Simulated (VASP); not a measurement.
The system is Si.

```
CELL_PARAMETERS angstrom
0.00000 2.72185 2.72185
2.72185 0.00000 2.72185
2.72185 2.72185 0.00000
ATOMIC_POSITIONS crystal
Si 0.50000 0.50000 0.50000
Si 0.75000 0.75000 0.75000
```

Program: VASP 6.6.1. Alike in all runs: task band structure; potentials or basis VASP PAW PBE potentials, release 64 (Si); no spin polarisation; cell as given; cutoff (eV) 520; smearing fermi-dirac 0.05 eV.

Order these runs on this cell by their band gap on the k mesh, lowest first.
A. level TPSSh; k mesh 4 × 4 × 4; grid for exact exchange (PRECFOCK) Fast; exchange at q = 0 default; mesh quality coarse
B. level TPSS; k mesh 8 × 8 × 8; mesh quality not flagged
C. level B3LYP; k mesh 4 × 4 × 4; grid for exact exchange (PRECFOCK) Normal; exchange at q = 0 truncated; mesh quality coarse

B (0.70 eV), A (1.33 eV), C (2.02 eV).

Caveats: some runs use coarse meshes; an unscreened hybrid on a path of extra k points without a Coulomb cutoff has errors near the mesh points, so the bands along the path aren't reliable (some runs); the mesh misses the band edges, which the band path finds closer together (some runs).

Runs at the PBE level aren't shown here.

Time and hardware: 3 timed runs behind this (inputs of 2 atoms) took 87 s to 4.7 min of wall time each, on one MPI rank of various Intel Xeon processors. The hosts were shared with other jobs, which can slow a run.
